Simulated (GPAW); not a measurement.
**Ni3Pt: band structure with PBEsol+U**

The system is Ni3Pt.

```
Pt Ni
1.0
     3.62457    0.00000    0.00000
     0.00000    3.62457    0.00000
     0.00000    0.00000    3.62457
Pt Ni
1 3
Direct
  0.00000 0.00000 0.00000
  0.50000 0.50000 0.00000
  0.00000 0.50000 0.50000
  0.50000 0.00000 0.50000
```

The cell comes from a database or a generator and needn't be the stable form of this composition.

```json
{
  "Program": "GPAW 26.7.0",
  "Task": "band structure",
  "Functional": "PBEsol",
  "Potentials or basis": "PAW data sets generated in the run's folder for this functional",
  "Cutoff": "600 eV",
  "Basis": "pw",
  "k mesh": "6 × 6 × 6",
  "Occupations": "fermi-dirac, width 0.05 eV",
  "Spin": "collinear spin, ferromagnetic start",
  "Starting moments": "[0.0, 1.0, 1.0, 1.0] μB",
  "Hubbard terms": "Ni d U = 8 eV",
  "Maxiter": "150",
  "Band path": "GXMGRX,MR",
  "Band points": "100"
}
```

The pressure is 14.6 GPa. The band gap along the path is none (metal or under the smearing width) and the net moment is 3.04 μB per cell. The site moments are Pt -0.05; Ni +1.01 μB.

Levels at the corners of the path, in eV from the Fermi level:
Spin up:
```tsv
point	band 30	band 31	band 32	band 33	band 34	band 35	band 36	band 37
Γ	-1.00	-0.66	-0.66	-0.66	2.57	2.57	2.57	8.53
X	-2.25	-2.01	-1.86	-1.45	-0.80	7.34	7.34	8.96
M	-1.88	-1.88	-1.70	-0.03	-0.03	0.53	2.67	10.55
Γ	-1.00	-0.66	-0.66	-0.66	2.57	2.57	2.57	8.53
R	-1.00	-0.96	-0.96	-0.13	-0.13	-0.13	0.25	3.72
X	-2.25	-2.01	-1.86	-1.45	-0.80	7.34	7.34	8.96
M	-1.88	-1.88	-1.70	-0.03	-0.03	0.53	2.67	10.55
R	-1.00	-0.96	-0.96	-0.13	-0.13	-0.13	0.25	3.72
```
Spin down:
| point | band 26 | band 27 | band 28 | band 29 | band 30 | band 31 | band 32 | band 33 | band 34 | band 35 |
| --- | --- | --- | --- | --- | --- | --- | --- | --- | --- | --- |
| Γ | -0.78 | -0.78 | -0.78 | -0.39 | -0.39 | 2.75 | 2.75 | 2.75 | 5.67 | 5.67 |
| X | -1.65 | -1.65 | -1.49 | -1.35 | -1.26 | -0.78 | 3.32 | 3.32 | 5.66 | 8.90 |
| M | -1.83 | -1.76 | -1.72 | -1.29 | -1.29 | 0.71 | 0.71 | 2.36 | 2.87 | 5.03 |
| Γ | -0.78 | -0.78 | -0.78 | -0.39 | -0.39 | 2.75 | 2.75 | 2.75 | 5.67 | 5.67 |
| R | -1.32 | -1.32 | -0.22 | -0.22 | -0.22 | 0.06 | 0.06 | 0.06 | 0.18 | 5.64 |
| X | -1.65 | -1.65 | -1.49 | -1.35 | -1.26 | -0.78 | 3.32 | 3.32 | 5.66 | 8.90 |
| M | -1.83 | -1.76 | -1.72 | -1.29 | -1.29 | 0.71 | 0.71 | 2.36 | 2.87 | 5.03 |
| R | -1.32 | -1.32 | -0.22 | -0.22 | -0.22 | 0.06 | 0.06 | 0.06 | 0.18 | 5.64 |

Run time: 2.8 min on 1 thread of AMD EPYC 9R45 96-Core Processor (Zen 5), on a shared host, peak memory 0.67 GiB.

Caveat: the stock nickel data set gives pressures a few GPa off other programs; spin-orbit coupling is left out, which moves the levels of the heavy elements; the U is typed as a test and isn't derived for this compound. The state reached can hang on the start; a lower one may exist.
